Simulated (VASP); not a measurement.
Runs of VASP 6.6.1 on MnPt. Symmetry: P4/mmm, No. 123, tetragonal system. Conventional cell: a = 2.830 Å, b = 2.830 Å, c = 3.660 Å, α = 90.00°, β = 90.00°, γ = 90.00°. Around Pt (site symmetry 4/mmm) lie 8 Mn at 2.71 Å and 4 Pt at 2.83 Å. Mn (site symmetry 4/mmm) has 8 Pt at 2.71 Å and 4 Mn at 2.83 Å as nearest neighbours. 

```tsv
task	level	potentials or basis	spin	cell	k mesh	cutoff (eV)	gap on the mesh (eV)	pressure (GPa)	moment (μB)	relaxed volume (Å³/atom)
band structure	LDA	VASP PAW LDA potentials, release 64 (Pt, Mn_pv)	collinear, ferromagnetic start	as given	9 × 9 × 7	520	-	(b)	(c)	-
relaxation of cell and atoms	PBEsol	VASP PAW PBE potentials, release 64 (Pt, Mn_pv)	collinear, ferromagnetic start	relaxed	9 × 9 × 7	600	none	0.0	4.36	14.46
relaxation of cell and atoms	LDA	VASP PAW LDA potentials, release 64 (Pt, Mn_pv)	collinear, ferromagnetic start	relaxed	9 × 9 × 7	600	none	0.1	2.06	12.84
band structure	PBEsol	VASP PAW PBE potentials, release 64 (Pt, Mn_pv)	collinear, ferromagnetic start	as given	9 × 9 × 7	520	-	(a)	4.15	-
band structure	LDA	VASP PAW LDA potentials, release 64 (Pt, Mn_pv)	collinear, ferromagnetic start, SOC	as given	7 × 7 × 5	520	-	-12.5	3.90	-
```

Alike in all rows: smearing fermi-dirac 0.05 eV.

Task: Estimate the missing entries.

Result: (a) -4.1; (b) -12.0; (c) 3.93.

Caveats: spin-orbit coupling is left out, which moves the levels of the heavy elements (some runs); the PAW data sets were made with another functional, which shifts forces and pressure a little (some runs); the volume moved by -12 % from the deposited cell, more than functionals usually miss (some runs).

A k mesh can miss the band edges, and rows without SOC leave out spin-orbit coupling on Pt.

A gap of «none» marks a metal or a gap under the smearing width.

Runs at the PBE level aren't shown here.

Wall times with 2 atoms in the input: LDA band structure, 99 s; PBEsol band structure, 2.7 min; LDA band structure with spin-orbit coupling, 6.2 min; PBEsol cell relaxation, 7.1 min; LDA cell relaxation, 7.6 min. They ran on one MPI rank of AMD EPYC 7R43 (Zen 3). Launch command of the longest: `mpirun -np 1 vasp_std > vasp.out`. The times give a sense of scale, and aren't a controlled comparison. The hosts were shared with other jobs, which can slow a run.
